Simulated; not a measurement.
Set up this calculation, as the native input.

| Item | Value |
| --- | --- |
| Task | single point |
| Functional | PBE |
| Potentials or basis | built-in PAW |
| Cutoff | 420 eV (not typed: the program's choice for these potentials) |
| k mesh | 6 × 6 × 3 |
| Occupations | fermi-dirac, width 0.05 eV |
| Spin | no spin polarisation |

Crystal: K2NaBP2.

```
CELL_PARAMETERS angstrom
6.28070 -2.50155 0.00000
6.28070 2.50155 0.00000
-6.21693 0.00000 10.37130
ATOMIC_POSITIONS crystal
K 0.82277 0.82277 0.40844
K 0.17723 0.17723 0.59156
K 0.98268 0.98268 0.82006
K 0.01732 0.01732 0.17994
P 0.66407 0.66407 0.08837
P 0.33593 0.33593 0.91163
P 0.53316 0.53316 0.37411
P 0.46684 0.46684 0.62589
Na 0.70287 0.70287 0.86637
Na 0.29713 0.29713 0.13363
B 0.50000 0.50000 0.50000
B 0.50000 0.50000 0.00000
```

One way to write it, as run:

input.yaml

```yaml
crystal:
  lattice:
    - [6.2807, -2.50155, 0.0]
    - [6.2807, 2.50155, 0.0]
    - [-6.2169315116, 0.0, 10.3712973243]
  atoms:
    - { symbol: K, position: [0.82277, 0.82277, 0.40844] }
    - { symbol: K, position: [0.17723, 0.17723, 0.59156] }
    - { symbol: K, position: [0.98268, 0.98268, 0.82006] }
    - { symbol: K, position: [0.01732, 0.01732, 0.17994] }
    - { symbol: P, position: [0.66407, 0.66407, 0.08837] }
    - { symbol: P, position: [0.33593, 0.33593, 0.91163] }
    - { symbol: P, position: [0.53316, 0.53316, 0.37411] }
    - { symbol: P, position: [0.46684, 0.46684, 0.62589] }
    - { symbol: Na, position: [0.70287, 0.70287, 0.86637] }
    - { symbol: Na, position: [0.29713, 0.29713, 0.13363] }
    - { symbol: B, position: [0.5, 0.5, 0.5] }
    - { symbol: B, position: [0.5, 0.5, 0.0] }
hamiltonian:
  xc: pbe
  pseudopotentials: { kind: paw }
kpoints:
  mp_grid: { grid: [6, 6, 3] }
scf:
  occupations: { method: fermi_dirac, width: 0.05 }
output:
  forces: true
  stress: true
  eigenvalues: true
```

Potentials or basis: built-in PAW.

Run with:

```sh
$ dft run input.yaml --threads 4 --pin off --max-ram 11264MiB --backend cpu --events-out ev --progress --plain --runs-dir out
```

It gave:

```
Pressure               : 0.6 GPa
Largest force          : 0.291 eV/Å
Band gap on the k mesh : 1.82 eV, indirect (least direct gap 1.91 eV)
```

Caveat: odd divisions of the mesh miss points on the zone boundary, where band edges often lie, so the gap on the mesh can be too wide.

Run time: 17 s on 4 threads of Arm Neoverse N1, with other jobs on the host, peak memory 0.99 GiB.
